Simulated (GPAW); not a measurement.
The system is AlAs.

```
CELL_PARAMETERS angstrom
0.00000 2.83040 2.83040
2.83040 0.00000 2.83040
2.83040 2.83040 0.00000
ATOMIC_POSITIONS crystal
As 0.75000 0.75000 0.75000
Al 0.00000 0.00000 0.00000
```

Base run:

* Program: GPAW 26.7.0
* Functional: GLLB-SC
* Potentials or basis: the program's PAW data sets (release 1.2.1) made for this functional
* Cutoff: 400 eV
* Basis: pw
* k mesh: 7 × 7 × 7
* Occupations: fermi-dirac, width 0.001 eV
* Spin: no spin polarisation

Its results: band gap on the k mesh, kohn-sham part alone 1.80 eV, indirect (least direct gap 2.55 eV); electronic dielectric tensor (diagonal) 7.43.

Q: The run is repeated on the same cell with these changes: functional from GLLB-SC to RPBE. What comes out?

A: Band gap on the k mesh 1.62 eV, indirect (least direct gap 2.19 eV); electronic dielectric tensor (diagonal) 8.24.

Caveats: the long-wavelength limit can be off by a per cent or two; a model potential gives levels but no total energy (some runs); response on these states lacks terms of the Hamiltonian (some runs).

A k mesh can miss the band edges.

Timing: of two timed runs behind this (inputs of 2 atoms), the shorter took 1.7 min of wall time and the longer 1.9 min, on one thread of Arm Neoverse V1. The hosts were shared with other jobs, which can slow a run.
